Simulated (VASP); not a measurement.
SrHfN2 under changes of volume

One of the cells (14.736 Å³/atom); the others are scaled copies at fixed shape and fractional positions:

```
Hf Sr N
1.0
     1.68948    0.97542    5.96125
    -1.68948    0.97542    5.96125
     0.00000   -1.95084    5.96125
Hf Sr N
1 1 2
Direct
  0.50000 0.50000 0.50000
  0.00000 0.00000 0.00000
  0.76737 0.76737 0.76737
  0.23263 0.23263 0.23263
```

The cell comes from a database or a generator and needn't be the stable form of this composition.

* Program: VASP 6.6.1
* Functional: PBE
* Potentials or basis: VASP PAW PBE potentials, release 64 (Hf_pv, Sr_sv, N)
* Cutoff: 520 eV
* k mesh: 9 × 9 × 9
* Occupations: fermi-dirac, width 0.05 eV
* Spin: no spin polarisation

| volume (Å³/atom) | energy over the lowest point (meV/atom) | pressure (GPa) | gap on the mesh (eV) | largest force (eV/Å) |
| --- | --- | --- | --- | --- |
| 13.580 | 25.90 | 11.3 | 0.27 | 0.302 |
| 13.869 | 9.30 | 7.0 | 0.31 | 0.188 |
| 14.158 | 0.00 | 3.2 | 0.35 | 0.082 |
| 14.736 | 0.43 | -3.4 | 0.41 | 0.110 |
| 15.025 | 8.91 | -6.1 | 0.44 | 0.197 |
| 15.314 | ? | ? | ? | ? |

Q: What does the run at 15.314 Å³/atom give?

A: Energy over the lowest point 22.17 meV/atom; pressure -8.7 GPa; gap on the mesh 0.47 eV; largest force 0.278 eV/Å.

Worked out: A Birch-Murnaghan fit of order 3 (a polynomial in V^(-2/3)) to the other rows has its minimum at 14.43 Å³/atom with B0 = V·E''(V) = 164 GPa and B' = 4.3 at fixed shape and positions, which overstates the stiffness. It gives 22.17 meV/atom at 15.314 Å³/atom, against the run's 22.17, and -dE/dV = -8.6 GPa, against -8.7. A straight line through the other rows of the gap, of slope 1.66 eV per unit of ln V, extrapolates to 0.47 eV, against the run's 0.47.

Energies are extrapolated to zero smearing.

Caveats: spin-orbit coupling is left out, which moves the levels of the heavy elements; an odd mesh through Γ misses points on the zone boundary, where band edges often lie.

Cost: 6 timed runs behind this (PBE equation of state; inputs of 4 atoms) took 3.5 to 4.7 min of wall time each (median 4.5 min), on one MPI rank of Intel Xeon Platinum 8375C (Ice Lake). Launch command: `mpirun -np 1 vasp_std > vasp.out`. The hosts were shared with other jobs, which can slow a run.
